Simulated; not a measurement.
The cell is COD entry 1527295, as deposited and not checked against the literature; nothing was relaxed.

Input and log of a run on ScCuS2: DFT, PBE, PAW with the program's default frozen-core files, scalar-relativistic.

```yaml
crystal:
  lattice:
    - [3.7332988569, 0.0, 0.0]
    - [-1.8666494284, 3.23313165, 0.0]
    - [0.0, 0.0, 6.098]
  atoms:
    - { symbol: Sc, position: [0.0, 0.0, 0.0] }
    - { symbol: Cu, position: [0.3333333333, 0.6666666667, 0.4126] }
    - { symbol: S, position: [0.3333333333, 0.6666666667, 0.776] }
    - { symbol: S, position: [0.6666666667, 0.3333333333, 0.2542] }
kpoints:
  mp_grid: { grid: [10, 10, 6] }
  band_path:
    path:
      - [0.0, 0.0, 0.0]
      - [0.5, 0.0, 0.0]
      - [0.3333333333, 0.3333333333, 0.0]
      - [0.0, 0.0, 0.0]
      - [0.0, 0.0, 0.5]
      - [0.5, 0.0, 0.5]
      - [0.3333333333, 0.3333333333, 0.5]
      - [0.0, 0.0, 0.5]
      - [0.5, 0.0, 0.5]
    npoints: 8
scf:
  occupations: { method: fermi_dirac, width: 0.05 }
hamiltonian:
  xc: pbe
  pseudopotentials: { kind: paw }
output:
  forces: true
  stress: true
  eigenvalues: true
  efg: { contact_densities: true }
  populations: true
  bader: true
  dos: { projected: true, de: 0.2, e_range: [-14, 8] }
```

Output:

```
Engine: dft
Pseudopotentials: kind: paw
Pseudopotential: Sc, paw, valence charge 11, recommended cutoff 420 eV (normal)
Pseudopotential: Cu, paw, valence charge 19, recommended cutoff 420 eV (normal)
Pseudopotential: S, paw, valence charge 6, recommended cutoff 420 eV (normal)
Functional definition: PBE
  parameter kappa = 0.804
  parameter beta = 0.06672455060314922
  exchange = pbe_x(kappa = kappa, mu = beta*pi^2/3)
  correlation = pbe_c(beta = beta)
Crystal: 4 atoms, lattice volume = 73.604 Å³
Basis set: ecut = 420 eV, 1449 PW (Γ), exchange–correlation on 50×50×90 points (8 copies of the dense FFT grid, shifted against one another)
Bands: 26, of which v1, the nominal top of the filled ones, is band 21 counted from 1 (20 counted from 0)
Symmetry: 6 space group operations
Space group: P3m1 (ITA 156), of the structure as read, at distance tolerance 4.2e-5 Å
k-points: 72 of 600 (time reversal used)
Non-local potential: Sc, projectors of the file, l = 0: 3, l = 1: 2, l = 2: 3, l = 3: 1
Non-local potential: Cu, projectors of the file, l = 0: 3, l = 1: 2, l = 2: 3, l = 3: 1
Non-local potential: S, projectors of the file, l = 0: 2, l = 1: 2, l = 2: 2
PAW form: soft (Blöchl's): semilocal exchange-correlation on the pseudo side does not see the compensation charge
PAW one-centre angular grid: Sc, 590 points (default); XC on 64 Gauss nodes
PAW one-centre angular grid: Cu, 590 points (default); XC on 64 Gauss nodes
PAW one-centre angular grid: S, 110 points (default); XC on 64 Gauss nodes
Initial density: superposition of atomic densities (neutral atoms: chi_scale 0, normalization atom), corrected by the library's trained network
Initial wavefunctions: pseudopotential atomic-orbital guess
Functional: x = pbe(κ = 0.804, μ = 0.2195149727645171), c = pbe(β = 0.06672455060314922)
SCF iter   1: F=—  HF=-10570.273080 eV  |F-HF|=—  |Δ(HF+E_count)|=         —  Δρ=1.60e-3  dr2=1.69e-3  ethr=1.77e-3  ⟨swp⟩=5.2  Hψ=7615  notcnv=0
preconditioner: auto → Resta (q_TF=auto, 2.485 Å⁻¹)  ε∞=11.2  [insulator: Δε(μ)=0.857 eV  Ē_g=6.909 eV  σ=0.050 eV  W_gap=1.00  n_scr=22 (ndim 8)  ℏωp=22.1 eV  f_vac=0.026  D(μ)=0.00/eV (n_scr^D=0)  ε∞_Penn≈11.2]
SCF iter   2: F=—  HF=-10570.273030 eV  |F-HF|=—  |Δ(HF+E_count)|=   4.96e-5  Δρ=1.31e-3  dr2=7.46e-4  ethr=4.02e-6  ⟨swp⟩=2.5  Hψ=4180  notcnv=0
SCF iter   3: F=—  HF=-10570.272935 eV  |F-HF|=—  |Δ(HF+E_count)|=   9.59e-5  Δρ=6.79e-4  dr2=3.14e-4  ethr=1.78e-6  ⟨swp⟩=2.0  Hψ=2959  notcnv=0
SCF iter   4: F=—  HF=-10570.273041 eV  |F-HF|=—  |Δ(HF+E_count)|=   1.07e-4  Δρ=1.79e-4  dr2=3.23e-5  ethr=7.47e-7  ⟨swp⟩=2.1  Hψ=2330  notcnv=0
SCF iter   5: F=—  HF=-10570.273051 eV  |F-HF|=—  |Δ(HF+E_count)|=   1.00e-5  Δρ=1.19e-4  dr2=1.12e-5  ethr=7.68e-8  ⟨swp⟩=2.2  Hψ=2604  notcnv=0
SCF iter   6: F=—  HF=-10570.273053 eV  |F-HF|=—  |Δ(HF+E_count)|=   1.88e-6  Δρ=3.63e-5  dr2=1.34e-6  ethr=2.66e-8  ⟨swp⟩=2.0  Hψ=2631  notcnv=0
SCF iter   7: F=—  HF=-10570.273053 eV  |F-HF|=—  |Δ(HF+E_count)|=   2.38e-8  Δρ=2.00e-5  dr2=2.91e-7  ethr=3.18e-9  ⟨swp⟩=2.5  Hψ=2901  notcnv=0
SCF iter   8: F=-10570.273053 eV  HF=-10570.273053 eV  |F-HF|=3.33e-9  |Δ(HF+E_count)|=   4.34e-8  Δρ=5.18e-6  dr2=1.97e-8  ethr=2.38e-10  ⟨swp⟩=4.1  Hψ=6183  notcnv=0
SCF 1 converged in 8 iterations: F = -10570.273053 eV  dr2 = 1.97e-8
  greatest PAW one-centre occupation: 1.000 electrons in one spin orbital (limit 2), on the Cu atom at site 1 (counted from 0), in its partial waves of l = 0
NSCF: frozen V_eff on 65 k-points
SCF converged after 8 iterations
Free energy (F): -10570.273053 eV
Harris-Foulkes:  -10570.273053 eV  (|F-HF|=3.33e-9)
Internal energy: -10570.273050 eV  (E = F + TS)
E sigma→0 (E₀):  -10570.273052 eV
Entropy (-TS):   -0.000003 eV (-0.001 meV/atom)
Fermi energy:    9.512708 eV
--- Per-component energies (eV) ---
  E_band       = -642.685262
  E_kinetic    = 777.720015
  E_local      = -6927.775411  (includes V_loc(G=0)·N_el)
  E_nonlocal   = 534.597708
  E_hartree    = 2991.437322
  E_xc         = -389.477909
  E_vxc        = -421.458935  (∫ρ·V_xc dr)
  E_paw        = -3824.823090  (= ΣΔE_a)
  E_vpaw       = -588.639206  (= ΣTr[D̂ρ^β])
  E_aug_tail   = 0.000290  (compensation charges beyond the density's cutoff)
  E_ewald      = -3731.951975
  E_smearing   = -0.000003  (= −TS)
  E_closure    = 0.000000  (closes the sum)
  Σ components = -10570.273053   (vs F -10570.273053, Δ=0.00e0)
--- Forces (eV/Å), atoms counted from 1 ---
  atom   1  Sc    -0.00000000     0.00000000     0.02337604
  atom   2  Cu     0.00000000     0.00000000    -0.41105154
  atom   3  S      0.00000000     0.00000000     0.25111182
  atom   4  S      0.00000000    -0.00000000     0.13650859
  max |Σ_I F_I| component: 5.51e-5 eV/Å
--- Stress (GPa, compression-positive) ---
        0.048084      -0.000000       0.000000
       -0.000000       0.048084      -0.000000
        0.000000      -0.000000       0.021960
  P = ⅓ Tr σ = 0.0394 GPa (0.394 kbar)
--- PAW observables at the nuclei: V_zz in 10²¹ V/m², potentials from the cell's mean, atoms counted from 1 ---
  atom   1  Sc V_zz =    +0.435820   η = 0.0000   by run symmetry: allowed
            electrostatic potential = -2367.877561 V   contact ρ = 48556.345793 e/Å³
  atom   2  Cu V_zz =    -2.151952   η = 0.0000   by run symmetry: allowed
            electrostatic potential = -3755.482890 V   contact ρ = 147548.349955 e/Å³
  atom   3  S  V_zz =    +3.711182   η = 0.0000   by run symmetry: allowed
            electrostatic potential = -1635.031183 V   contact ρ = 19764.616830 e/Å³
  atom   4  S  V_zz =    -3.097953   η = 0.0000   by run symmetry: allowed
            electrostatic potential = -1634.152027 V   contact ρ = 19764.430370 e/Å³
--- Band table (eV; the first three rows and the last of 72) ---
  k-point 0: bands = ["-102.7946", "-60.2258", "-60.1757", "-60.1757", "-40.7931", "-19.4423", "-19.3639", "-19.3639", "-4.9032", "-3.3938", "3.2964", "5.1131", "5.1131", "5.7308", "6.5453", "6.5453", "7.1439", "7.1439", "8.9304", "9.0835", "9.0835", "10.6353", "10.6353", "10.6856", "11.6042", "12.2936"]
  k-point 1: bands = ["-102.7946", "-60.2258", "-60.1757", "-60.1757", "-40.7931", "-19.4424", "-19.3639", "-19.3639", "-4.8611", "-3.4663", "3.4556", "5.0988", "5.0988", "5.6598", "6.5664", "6.5664", "7.1931", "7.1931", "8.5514", "8.9638", "8.9638", "10.6142", "10.6142", "10.8354", "11.9297", "12.4558"]
  k-point 2: bands = ["-102.7946", "-60.2258", "-60.1757", "-60.1757", "-40.7931", "-19.4425", "-19.3639", "-19.3639", "-4.7632", "-3.6229", "3.8436", "5.0718", "5.0718", "5.4392", "6.5995", "6.5995", "7.3240", "7.3240", "8.0077", "8.7079", "8.7079", "10.5855", "10.5855", "10.9555", "12.5537", "12.7820"]
  k-point 71: bands = ["-102.7946", "-60.2258", "-60.1761", "-60.1760", "-40.7843", "-19.4455", "-19.4246", "-19.4169", "-3.8765", "-3.1211", "3.2696", "4.0646", "4.7057", "5.4214", "5.8226", "5.9941", "6.8994", "7.0731", "7.6582", "7.7826", "7.9334", "10.8692", "11.0870", "11.5018", "12.4219", "13.0672"]
--- Löwdin populations: 4 sites ---
  site symbol       q [e]
     0     Sc     10.2176
     1     Cu     18.3565
     2      S      6.5387
     3      S      6.6448
  spilling = 0.005772 (of n_electrons = 42.000000)
--- Bader charges: 4 sites ---
  site symbol  charge [e]  shift [e]
     0     Sc      1.7619     0.0004
     1     Cu      0.5083     0.0006
     2      S     -1.1235     0.0002
     3      S     -1.1467     0.0012
  estimated error of the sums over rays = 4.0e-4 e
```

Run time: the run behind this (4 atoms in its input) took 50 s of wall time on one thread (processor not recorded). The program was a development build.
